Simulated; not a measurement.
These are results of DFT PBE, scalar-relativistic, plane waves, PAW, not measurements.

Structure of LiIn:

```xyz
4
Lattice="0.0000 3.4495 3.4495 3.4495 0.0000 3.4495 3.4495 3.4495 0.0000" Properties=species:S:1:pos:R:3 pbc="T T T"
Li    0.0000    0.0000    0.0000
Li    1.7248    1.7248    1.7248
In    3.4495    3.4495    3.4495
In    5.1743    5.1743    5.1743
```

Cutoff 420 eV; k points 12×12×12 on the computed 4-atom cell (Γ-centred); Gaussian smearing, width 0.10 eV; no spin polarisation.

Levels along Γ–X–U | K–Γ–L–W–X, in eV from the Fermi level, sorted by energy at each point. Points in fractions of the primitive reciprocal vectors: Γ (0.000 0.000 0.000), X (0.500 0.000 0.500), U (0.625 0.250 0.625), K (0.375 0.375 0.750), L (0.500 0.500 0.500), W (0.500 0.250 0.750).
```csv
point,"k (1/Å, with 2π)",band 13,band 14,band 15,band 16,band 17,band 18,band 19
Γ,0.000,-8.99,0.35,0.69,0.69,0.69,1.08,1.08
-,0.130,-8.93,-0.45,-0.02,-0.02,0.95,1.50,1.86
-,0.260,-8.76,-1.42,-0.79,-0.79,0.68,1.95,2.62
-,0.390,-8.46,-2.41,-1.44,-1.44,0.39,1.26,3.53
-,0.520,-8.06,-3.42,-1.96,-1.96,0.15,0.69,4.16
-,0.650,-7.54,-4.40,-2.33,-2.33,-0.02,0.29,4.86
-,0.781,-6.90,-5.32,-2.56,-2.56,-0.10,0.04,5.66
X,0.911,-6.16,-6.16,-2.64,-2.64,-0.08,-0.08,6.48
-,0.957,-6.17,-6.15,-2.68,-2.63,-0.08,-0.01,6.40
-,1.003,-6.18,-6.13,-2.80,-2.60,-0.07,0.18,6.21
-,1.049,-6.21,-6.08,-2.96,-2.56,-0.06,0.47,5.94
-,1.095,-6.25,-6.02,-3.12,-2.50,-0.04,0.82,5.63
-,1.141,-6.31,-5.94,-3.27,-2.42,-0.01,1.21,5.31
-,1.187,-6.40,-5.85,-3.40,-2.32,0.02,1.64,4.99
U,1.233,-6.50,-5.74,-3.49,-2.21,0.06,2.08,4.67
K,1.233,-6.50,-5.74,-3.49,-2.21,0.06,2.08,4.67
-,1.371,-6.94,-5.29,-3.52,-1.78,0.19,3.29,3.76
-,1.509,-7.47,-4.69,-3.22,-1.22,0.36,2.96,3.27
-,1.647,-7.98,-3.92,-2.69,-0.57,0.54,2.29,2.71
-,1.785,-8.41,-3.00,-1.97,0.07,0.67,1.76,2.40
-,1.923,-8.73,-1.92,-1.10,0.53,0.73,1.38,2.34
-,2.061,-8.93,-0.71,-0.14,0.67,0.73,1.15,1.76
Γ,2.199,-8.99,0.35,0.69,0.69,0.69,1.08,1.08
-,2.311,-8.95,-0.55,0.40,0.40,0.62,1.41,1.41
-,2.424,-8.82,-1.68,0.05,0.05,0.46,1.80,1.80
-,2.537,-8.60,-2.75,-0.24,-0.24,0.28,1.80,1.80
-,2.649,-8.31,-3.71,-0.46,-0.46,0.12,1.52,1.52
-,2.762,-7.97,-4.54,-0.60,-0.60,0.00,1.24,1.24
-,2.875,-7.64,-5.16,-0.68,-0.68,-0.08,1.05,1.05
L,2.987,-7.48,-5.42,-0.70,-0.70,-0.11,0.99,0.99
-,3.079,-7.45,-5.40,-1.24,-0.85,0.29,1.09,1.24
-,3.171,-7.36,-5.38,-1.95,-1.21,0.57,1.30,1.98
-,3.263,-7.21,-5.35,-2.59,-1.65,0.78,1.55,2.94
-,3.355,-7.00,-5.37,-3.07,-2.10,1.00,1.81,3.67
-,3.447,-6.73,-5.50,-3.33,-2.53,1.26,2.04,3.22
-,3.539,-6.42,-5.76,-3.35,-2.90,1.57,2.11,3.01
W,3.631,-6.08,-6.08,-3.19,-3.19,1.89,1.89,3.18
-,3.696,-6.09,-6.09,-3.16,-3.16,1.68,1.68,3.42
-,3.761,-6.10,-6.10,-3.10,-3.10,1.29,1.29,3.92
-,3.827,-6.11,-6.11,-3.00,-3.00,0.87,0.87,4.52
-,3.892,-6.13,-6.13,-2.88,-2.88,0.50,0.50,5.15
-,3.957,-6.15,-6.15,-2.77,-2.77,0.19,0.19,5.78
-,4.022,-6.16,-6.16,-2.67,-2.67,-0.01,-0.01,6.29
X,4.087,-6.16,-6.16,-2.64,-2.64,-0.08,-0.08,6.48
```

Cost: the PBE single point behind this (4 atoms in its input) took 63 s of wall time on one thread (processor not recorded). The command was `dft run input.yaml --threads 1 --pin off --max-ram 2560MiB --backend cpu --events-out ev --progress --plain --runs-dir out`. The program was a development build.
